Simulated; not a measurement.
Relaxation of Y2C

Level of theory: DFT PBE, scalar-relativistic, plane waves, PAW. (420 eV cutoff, 12×12×2 k-mesh, Gaussian smearing of 0.10 eV, no spin polarisation)

What was changed: biaxial strain in the a-b plane, c and atoms relaxed: +4.0 %.

Input:

```yaml
crystal:
  lattice:
    - [3.7513102334, 0.0, 0.0]
    - [-1.8756551167, 3.2487299596, 0.0]
    - [0.0, 0.0, 17.9757025817]
  atoms:
    - { symbol: "Y", position: [0.0, 0.0, 0.7396436714] }
    - { symbol: "Y", position: [0.3333333333, 0.6666666667, 0.9270229952] }
    - { symbol: "Y", position: [0.6666666667, 0.3333333333, 0.0729770048] }
    - { symbol: "Y", position: [0.0, 0.0, 0.2603563286] }
    - { symbol: "Y", position: [0.3333333333, 0.6666666667, 0.4063103381] }
    - { symbol: "Y", position: [0.6666666667, 0.3333333333, 0.5936896619] }
    - { symbol: C, position: [0.0, 0.0, 0.0] }
    - { symbol: C, position: [0.6666666667, 0.3333333333, 0.3333333333] }
    - { symbol: C, position: [0.3333333333, 0.6666666667, 0.6666666667] }
basis:
  ecutwfc: 420
kpoints:
  mp_grid: { grid: [12, 12, 2] }
hamiltonian:
  xc: pbe
scf:
  occupations: { method: gaussian, width: 0.1 }
output:
  forces: true
  stress: true
  eigenvalues: true
relax:
  adjacent_minimum: "off"
  f_tol: 0.008
  max_steps: 40
  cell: { stress_tol: 0.05, fix: [a, b, gamma] }
```

F is the free energy. Steps run on the plane waves of an earlier cell, but the last one, and at times one on the way, on a freshly chosen basis, so a repeated geometry can differ a little in energy. The held parts of the cell keep their stress, so P needn't end at zero.

At step 2 the energy rises: a step can overshoot before the optimiser corrects it.

Steps:

| step | F − F(1) (eV) | largest force component (eV/Å) | V (Å³/atom) | P (GPa) |
| --- | --- | --- | --- | --- |
| 1 | 0.0000 | 0.073 | 24.341 | -3.81 |
| 2 | 0.0349 | 0.365 | 24.818 | -5.48 |
| 3 | -0.0027 | 0.041 | 24.573 | -4.26 |
| 4 | -0.0032 | 0.044 | 24.507 | -4.33 |
| 5 | -0.0036 | 0.000 | 24.517 | -4.26 |
| 6 | -0.0043 | 0.000 | 24.517 | -4.25 |

Relaxed structure:

```xyz
9
Lattice="3.7513 0.0000 0.0000 -1.8757 3.2487 0.0000 0.0000 0.0000 18.1056" Properties=species:S:1:pos:R:3 pbc="T T T"
Y     0.0000    0.0000   13.3900
Y     0.0000    2.1658   16.7859
Y     1.8757    1.0829    1.3197
Y     0.0000    0.0000    4.7155
Y     0.0000    2.1658    7.3548
Y     1.8757    1.0829   10.7507
C     0.0000    0.0000    0.0000
C     1.8757    1.0829    6.0352
C     0.0000    2.1658   12.0704
```

It takes space group R-3m (No. 166, trigonal). Conventional cell: a = 3.751 Å, b = 3.751 Å, c = 18.106 Å, α = 90.00°, β = 90.00°, γ = 120.00°. Around Y (site symmetry 3m) lie 3 C at 2.54 Å. C (site symmetry -3m) is surrounded by 6 Y at 2.54 Å.

The run converged. The run took about 4 core-minutes.